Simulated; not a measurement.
# Stress against strain in Ga

```xyz
2
Lattice="1.3830 -4.0265 0.0000 1.3830 4.0265 0.0000 -0.1174 0.0000 3.3299" Properties=species:S:1:pos:R:3 pbc="T T T"
Ga    1.3536   -2.9716    0.8325
Ga    1.2949    2.9716    2.4974
```

Atom numbers follow the list: Ga1, Ga2.

Structure: COD 9011089, as refined from experiment and not relaxed.

Method: DFT, PBEsol, all-electron LAPW, scalar-relativistic.

Sampling and basis: a Γ-centred 14×14×11 k mesh, Fermi–Dirac smearing of 0.03 eV, basis error target 0.5 meV/atom, no spin polarisation.

The strain is applied along the Cartesian axes of the cell as listed (the other components stay zero). Fractional coordinates are held (clamped ions).

σ is the change of stress from the unstrained cell, whose pressure is -1.85 GPa (positive in compression); in σ tension is positive, so slopes are stress–strain coefficients at that pressure. In a metal the k mesh adds noise.

Only quantities that a quadratic follows smoothly over the whole series are listed; rougher ones are left out.

```csv
εxx = εyy,σzz (GPa),σxx (GPa)
-0.0300,-2.73,-4.24
-0.0200,-1.52,-2.71
0.0000,0.00,0.00
0.0100,0.89,0.87
0.0200,1.60,1.71
0.0300,2.18,2.55
```

Q: Fit the series and read off the stiffness at zero strain.

A: Least-squares fits y = p0 + p1 x + p2 x² to the rows give σzz (GPa): p1 = 80.7, p2 = -380; σxx (GPa): p1 = 112, p2 = -850. So C13 + C23 = 81 GPa and C11 + C12 = 112 GPa, for these axes.

Q: One run, at εxx = εyy = -0.0100, is withheld. Predict its row.

A: The fits give -0.74, -1.32; the run gave -0.73, -1.23.

Timing: 7 timed runs behind this (inputs of 2 atoms) took 80 s to 2.4 min of wall time each (median 2 min), on one thread of various Arm Neoverse and Intel Xeon processors. Launch command: `dft run input.yaml --threads 1 --pin off --max-ram 3072MiB --backend cpu --events-out ev --progress --plain --runs-dir out`. The hosts were shared, so the times are rough. The program was a development build.
